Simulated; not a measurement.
A surface is cut from this relaxed crystal of BaTiO$_{3}$:

```xyz
5
Lattice="2.8631 1.6530 2.3563 -2.8631 1.6530 2.3563 0.0000 -3.3060 2.3563" Properties=species:S:1:pos:R:3 pbc="T T T"
Ba    0.0000    0.0000    0.0350
Ti    0.0000    0.0000    3.6701
O     0.0000   -1.6179    4.6055
O    -1.4011    0.8089    4.6055
O     1.4011    0.8089    4.6055
```

Miller indices refer to the conventional cell of R3m (No. 160), a = 5.726 Å, b = 5.726 Å, c = 7.069 Å, α = 90.00°, β = 90.00°, γ = 120.00°. The bulk's gap is 2.62 eV.

Consider the (101) slab of 6 planes, 10.2 Å thick with 15 Å of vacuum as cut; outer planes BaO (top) and TiO2 (bottom), all atoms relaxed.

The calculation used DFT PBE, scalar-relativistic, plane waves, PAW. Cutoff 420 eV; k points 7×7×1 on the computed 15-atom cell (Γ-centred); Gaussian smearing, width 0.05 eV; no spin polarisation. The cell repeats along c with a dipole correction in the vacuum.

Q: Estimate the surface energy (mean of both faces).

A: 0.91 J/m².

Q: Give the gap of the slab on the mesh.

A: 1.43 eV.

Q: Give the dipole of the slab along +c, per cell.

A: 0.32 e·Å.

Q: The top two planes lie 2.000 Å apart in the bulk. How does relaxation change this?

A: The spacing becomes 1.882 Å (-5.9 %), and the top plane rumples by 0.063 Å.

Spin-orbit coupling is left out, which matters for the bands of heavy elements. The gap is read on a mesh, which can miss the band edges, so it can be too wide. Spin polarisation was left out, and a magnetic state may lie lower. In some of the runs charge leaks into the vacuum, so their work functions can be off.

Wall time of the runs, where recorded: PBE single point (15 atoms), 53 s on 2 threads of Arm Neoverse V1; PBE cell relaxation (5 atoms), 2 min on one thread of Arm Neoverse N1; PBE relaxation (15 atoms), 5.6 min on 2 threads of Arm Neoverse V1. Launch command of the longest: `dft run input.yaml --threads 2 --pin off --max-ram 5120MiB --backend cpu --events-out ev --progress --plain --runs-dir out`. This isn't a like-for-like benchmark. The hosts were shared, and the program was a development build.
